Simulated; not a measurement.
The elements of this relaxed crystal are hidden behind letters.

```
lattice vectors (Å)
   2.5457   -4.8838    0.0000
   2.5457    4.8838    0.0000
  -0.8328    0.0000    5.0913
fractional positions
X 0.3252 0.6748 0.5000
X 0.6748 0.3252 0.5000
Z 0.1551 0.8449 0.0000
Z 0.8449 0.1551 0.0000
Q 0.8129 0.8129 0.8049
Q 0.1871 0.1871 0.1951
Q 0.0344 0.4559 0.7660
Q 0.5441 0.9656 0.2340
Q 0.9656 0.5441 0.2340
Q 0.4559 0.0344 0.7660
```

Computed with an electronic-structure code, DFT PBE, scalar-relativistic, plane waves, PAW. Settings of the last relaxation (10-atom cell): 420 eV, 6×6×6 k points, Gaussian smearing of 0.02 eV, no spin polarisation.

```
Space group                               : C2/m (No. 12)
Conventional cell                         : a = 5.091 Å, b = 9.768 Å, c = 5.159 Å, β = 99.3°
Volume per atom                           : 12.66 Å³
Density                                   : 3.88 g/cm³
Formation energy                          : −2.536 eV/atom
Gap on the 6×6×6 mesh of the 10-atom cell : 3.69 eV
```

Energies are uncorrected and count from the elements' standard states at the same level.

Problem. X is an s-block element of period 2, Z is a d-block element of period 5 and Q is a p-block element of period 2. Which elements are they?

Solution. X = Li, Z = Nb, Q = O, so the formula is LiNbO3. Density times volume gives a mean mass of 3.88 × 12.66/1.6605 = 29.6 u per atom, and this set has 29.6 u. Li has 4 O at 2.03–2.07 Å, 2 O at 2.67 Å, 2 Li at 2.94 Å and 2 Nb at 3.07 Å; Nb is surrounded by 6 O at 1.95–2.09 Å, 3 Nb at 3.03–3.15 Å and 2 Li at 3.07 Å; O on a site of symmetry m has 2 Nb at 1.98 Å; 1 more site not described. Other sets within the hints have nearly the same mass, so mass alone doesn't settle it; this one was computed.

Kohn–Sham gaps at this level usually fall short of measured ones. Symmetry constrained the relaxation, so the result can be a saddle point. Another cell of LiNbO3 relaxed alike, in R3c (a measured cell (COD)), lies 37 meV/atom lower, so this cell isn't the stable form at this level.

Wall time of the runs with 10 atoms in the input, where recorded: PBE single point, 6.8 s; PBE cell relaxation (3 runs), 62 s to 3.9 min each. They ran on one thread of Arm Neoverse V2. Launch command: `dft run input.yaml --threads 1 --pin off --max-ram 2560MiB --backend cpu --events-out ev --progress --plain --runs-dir out`. This isn't a like-for-like benchmark. The hosts were shared, and the program was a development build.
